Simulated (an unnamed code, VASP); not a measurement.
**Two plane-wave programs on CdO (Monteponite)**

```
Cd O
1.0
     3.32269    0.00000    0.00000
     1.66135    2.87754    0.00000
     1.66135    0.95918    2.71297
Cd O
1 1
Direct
  0.00000 0.00000 0.00000
  0.50000 0.50000 0.50000
```

Alike in both runs: task single point; functional PBEsol; k mesh 10 × 10 × 10; occupations gaussian, width 0.05 eV; no spin polarisation.

|  | VASP | unnamed code |
| --- | --- | --- |
| version | VASP 6.6.1 | unnamed code |
| potentials or method | VASP PAW PBE potentials, release 64 (Cd, O) | unnamed-code PAW |
| plane-wave cutoff (eV) | 520 | 420 |
| valence electrons in the cell | 18 | 26 |

VASP gave:

```
gap on the k mesh at the Fermi level (eV) : none
pressure (GPa)                            : 0.7
```

Problem. Estimate the unnamed code's values.

Solution. gap on the k mesh at the Fermi level (eV): none; pressure (GPa): -0.8.

A gap of «none» marks a metal or a gap that the smearing closes. The two sets of potentials don't hold the same shells in valence.

Caveats: this crystal is a semiconductor, whose small gap the functional closes, so the metal is an error of the method; the PAW data sets were made with another functional, which shifts forces and pressure a little (VASP); the pressure holds a Pulay correction of +0.5 GPa for the finite cutoff (unnamed code); the PAW data sets come from PBE, with cores solved anew for the run's functional, which leaves a small shift of forces and pressure (unnamed code).

How long it took:

- unnamed code: 0.84 s of wall time on 2 threads of an Arm Neoverse V1, started by `dft run input.yaml --threads 2 --pin off --max-ram 5632MiB --backend cpu --events-out ev --progress --plain --runs-dir out`.

Each run was timed once on a shared host, so it is rough. A time includes anything else that the run computed. The unnamed code was a development build.
